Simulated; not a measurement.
Crystal: HgSe.

```xyz
2
Lattice="0.0000 2.9046 2.9046 2.9046 0.0000 2.9046 2.9046 2.9046 0.0000" Properties=species:S:1:pos:R:3 pbc="T T T"
Hg    0.0000    0.0000    0.0000
Se    2.9046    2.9046    2.9046
```

Measurements of this composition are mostly on another form, of space group No. 216.

Base run:

| Item | Value |
| --- | --- |
| Program | unnamed code |
| Functional | LDA |
| Potentials or basis | built-in PAW |
| Cutoff | 420 eV (not typed: the program's choice for these potentials) |
| k mesh | 8 × 8 × 8 |
| Occupations | fermi-dirac, width 0.05 eV |
| Spin | no spin polarisation |

Its results: band gap on the k mesh none (metal or under the smearing width); pressure -6.3 GPa.

**Question.** After a change of settings the same cell gave: band gap on the k mesh none (metal or under the smearing width); pressure -4.3 GPa. Which change was it?
A. k mesh from 8 × 8 × 8 to 6 × 6 × 6; spin from no spin polarisation to spin-orbit coupling, no magnetisation; potential files from those of the base run to others of the same set
B. functional from LDA to RPBE
C. functional from LDA to PBEsol
D. functional from LDA to revPBE

**Answer.** C.

PBEsol binds less tightly than LDA, so the same cell stands under more pressure.

Caveats: spin-orbit coupling is left out, which moves the levels of the heavy elements; the PAW data sets come from PBE, with cores solved anew for the run's functional, which leaves a small shift of forces and pressure.

Runs at the PBE level aren't shown here.

Wall-clock times with 2 atoms in the input: revPBE band structure, 2.9 s; RPBE band structure, 2.9 s; PBEsol band structure, 3 s; LDA band structure, 3.9 s; LDA band structure with spin-orbit coupling, 22 s. They ran on 2 threads of Arm Neoverse V1. Launch command: `dft run input.yaml --threads 2 --pin off --max-ram 5632MiB --backend cpu --events-out ev --progress --plain --runs-dir out`. Each time covers all that its run computed. The hosts were shared, and the program was a development build.
